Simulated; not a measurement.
# ScPd₃ (Pm-3m)

Level of theory: DFT PBEsol, scalar-relativistic, plane waves, PAW.

Settings: cutoff 420 eV, Γ-centred mesh 10×10×10 on the computed 4-atom cell, Gaussian smearing of 0.10 eV; no spin polarisation.

The structure is relaxed at this level of theory with its symmetry kept. Whether it is the stable form of this composition wasn't checked.

```cif
data_structure
_symmetry_space_group_name_H-M 'Pm-3m'
_symmetry_Int_Tables_number 221
_cell_length_a 3.9429
_cell_length_b 3.9429
_cell_length_c 3.9429
_cell_angle_alpha 90.000
_cell_angle_beta 90.000
_cell_angle_gamma 90.000
_cell_volume 61.30
loop_
_atom_site_label
_atom_site_type_symbol
_atom_site_symmetry_multiplicity
_atom_site_Wyckoff_symbol
_atom_site_fract_x
_atom_site_fract_y
_atom_site_fract_z
_atom_site_occupancy
Sc1 Sc 1 a 0.00000 0.00000 0.00000 1
Pd1 Pd 3 c 0.00000 0.50000 0.50000 1
```

Q: Formation energy from the elements' standard states (uncorrected)?

A: -0.864 eV/atom.

Q: Density of states at the Fermi level?

A: 2.62 states/eV per cell.

Q: Löwdin character within 0.5 eV of the Fermi level?

A: Pd 4d 64 %, Sc 3d 16 %, Sc 4s 9 %, unprojected 11 %.

Q: Bulk modulus?

A: 168 GPa.

Q: Its pressure derivative?

A: 5.0.

Q: Bader charges (e)?

A: Sc (1 in the cell) 1.56, Pd (3 in the cell) -0.52.

Timing: 11 of the runs behind this took 1.6 to 43 s of wall time each (median 6.9 s), on 1 to 4 threads of Arm Neoverse V1 (where recorded). Of these: PBEsol single point (8 runs), 5.9 to 43 s each on one thread; PBEsol cell relaxation, 41 s on one thread. This isn't a like-for-like benchmark. Some hosts were shared, so the times are rough. The program was a development build.
